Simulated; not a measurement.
The system is EuMg2Bi2.

```xyz
5
Lattice="4.7716 0.0000 0.0000 -2.3858 4.1323 0.0000 0.0000 0.0000 7.8365" Properties=species:S:1:pos:R:3 pbc="T T T"
Bi    0.0000    2.7549    5.8780
Bi    2.3858    1.3774    1.9585
Eu    0.0000    0.0000    0.0000
Mg    0.0000    2.7549    2.9183
Mg    2.3858    1.3774    4.9182
```

| Quantity | Value |
| --- | --- |
| Program | unnamed code |
| Task | single point |
| Functional | PBEsol |
| Potentials or basis | built-in PAW |
| Cutoff | 420 eV (not typed: the program's choice for these potentials) |
| k mesh | 7 × 7 × 4 |
| Occupations | fermi-dirac, width 0.05 eV |
| Spin | collinear spin, ferromagnetic start |
| Starting moments | [0.0, 0.0, 7.0, 0.0, 0.0] μB |

On this cell: pressure -0.5 GPa; largest force 0.223 eV/Å; net moment 6.99 μB per cell; site moments Bi -0.02; Eu +6.88; Mg -0.00 μB; band gap on the k mesh none (metal or under the smearing width).

The same run follows on a disturbed copy (atoms moved at random, drawn with an rms of 0.05 Å):

```
CELL_PARAMETERS angstrom
4.77160 0.00000 0.00000
-2.38580 4.13233 0.00000
0.00000 0.00000 7.83650
ATOMIC_POSITIONS crystal
Bi 0.32698 0.67387 0.74779
Bi 0.66650 0.32118 0.24866
Eu 0.00360 0.00321 0.99398
Mg 0.32998 0.66610 0.37193
Mg 0.66302 0.32286 0.62320
```

Q: What changes?

A: The energy (extrapolated to zero smearing) moves by +6.0 meV/atom; pressure -0.4 GPa; largest force 0.417 eV/Å; net moment 6.99 μB per cell; site moments Bi -0.02; Eu +6.87; Mg -0.00 μB; band gap on the k mesh none (metal or under the smearing width).

Forces on the atoms (eV/Å):
```
Bi   0.221 -0.267  0.231
Bi  -0.152  0.220 -0.304
Eu  -0.048 -0.037  0.109
Mg   0.121 -0.157 -0.112
Mg  -0.142  0.242  0.076
```

Stress tensor (GPa, compression positive):
```
-0.69  0.23  0.04
 0.23  0.00 -0.16
 0.04 -0.16 -0.60
```

Caveats: spin-orbit coupling is left out, which moves the levels of the heavy elements; without U or exact exchange the f levels are misplaced, which can close gaps and shift moments and volumes; the PAW data sets come from PBE, with cores solved anew for the run's functional, which leaves a small shift of forces and pressure.

Time and hardware: of two timed runs behind this (PBEsol single point; inputs of 5 atoms), the shorter took 22 s of wall time and the longer 3 min, on 2 threads of Arm Neoverse V2. Launch command: `dft run input.yaml --threads 2 --pin off --max-ram 5632MiB --backend cpu --events-out ev --progress --plain --runs-dir out`. The hosts were shared, so the times are rough. The program was a development build.
